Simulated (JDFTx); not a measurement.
CuO in JDFTx: the effect of Hubbard term

CuO:

```
Cu O
1.0
     0.00000    2.11656    2.11656
     2.11656    0.00000    2.11656
     2.11656    2.11656    0.00000
Cu O
1 1
Direct
  0.02950 0.02810 0.90803
  0.47050 0.47190 0.59197
```

The cell comes from a database or a generator and needn't be the stable form of this composition.

Alike in all runs:

* Program: JDFTx 1.7.0 (patched build)
* Task: single point
* Functional: PBE
* Potentials or basis: PseudoDojo-SR-PBE-0.5-standard with smoothed tails
* Cutoff: 1252 eV
* Density cutoff: 10014 eV
* k mesh: 6 × 6 × 6
* Occupations: fermi-dirac, width 0.05 eV
* Spin: no spin polarisation
* Local potential set to -Z/r beyond: 6 bohr
* Density cutoff over wavefunction cutoff: 8
* Max SCF steps: 100
* SCF threshold on the energy: 1e-09 Ha
* Solver of the electrons: scf
* Further solve for the empty bands: yes
* Hubbard projectors: atomic pseudo-orbitals, not orthogonalised

| Hubbard term | pressure (GPa) | largest force (eV/Å) |
| --- | --- | --- |
| none | 18.4 | 0.88 |
| Cu d U = 1 eV | 18.5 | 0.92 |
| Cu d U = 2 eV | 18.7 | 0.96 |
| Cu d U = 3 eV | 18.9 | 1.00 |
| Cu d U = 4 eV | ? | ? |
| Cu d U = 6 eV | 20.2 | 1.13 |
| Cu d U = 8 eV | 21.3 | 1.23 |

What does the run with Hubbard term Cu d U = 4 eV give?

Pressure 19.3 GPa; largest force 1.04 eV/Å.

Worked out: A parabola through the other rows of the pressure, of slope 0.366 GPa per eV there, gives 19.3 GPa, against the run's 19.3. A straight line through the other rows of the largest force, of slope 0.0435 eV/Å per eV, gives 1.05 eV/Å, against the run's 1.04.

Caveats: all runs use coarse meshes; an odd number of electrons without spin polarisation forces a metal; a magnetic or distorted state may lie lower; the run has no spin polarisation; U without spin polarisation on a metal has little footing (some runs).

Wall time of the runs with 2 atoms in the input: PBE single point, 3.5 min; PBE+U single point (6 runs), 3.4 to 3.5 min each. They ran on one thread of Arm Neoverse V1. Launch command: `jdftx -c 1 -i CuO.in -o CuO.out`. The times give a sense of scale, and aren't a controlled comparison. The hosts were shared with other jobs, which can slow a run.
